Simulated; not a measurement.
Runs of the program on CaSb2. It takes space group P2_1/m (No. 11, monoclinic). Conventional cell: a = 4.697 Å, b = 4.271 Å, c = 9.001 Å, α = 90.00°, β = 103.03°, γ = 90.00°. Sb (site symmetry m) has 2 Sb at 2.96 Å and 4 Ca at 3.28 Å as nearest neighbours. Sb (site symmetry m) is surrounded by 2 Sb at 2.91 Å and 2 Ca at 3.30 to 3.35 Å. Ca (site symmetry m) is surrounded by 10 Sb at 3.28 to 3.73 Å. The cell is a database's computed one.

```csv
level,pressure (GPa),relaxed volume (Å³/atom),largest force (eV/Å)
revPBE+D3(BJ),0.0,26.31,-
BLYP+D3(BJ),0.0,26.90,0.01
revPBE+D4,0.0,28.33,0.01
BLYP+D4,0.0,(a),-
```

Alike in all rows: task relaxation of cell and atoms; potentials or basis built-in PAW; no spin polarisation; cell relaxed; k mesh 6 × 6 × 3; cutoff (eV) 420; smearing fermi-dirac 0.05 eV.

Fill in the values left out.

(a) 28.46.

Caveats: the plane-wave basis is chosen anew once the cell has moved, so the energies of steps on either side of that aren't comparable; the PAW data sets come from PBE, with cores solved anew for the run's functional, which leaves a small shift of forces and pressure.

Runs at the PBE level aren't shown here.

Wall times with 6 atoms in the input: revPBE+D3(BJ) cell relaxation, 2.7 min; BLYP+D3(BJ) cell relaxation, 3.1 min; BLYP+D4 cell relaxation, 9.6 min; revPBE+D4 cell relaxation, 13 min. They ran on 2 threads of AMD EPYC 7571. Each time covers all that its run computed. The hosts were shared with other jobs. The program was a development build.
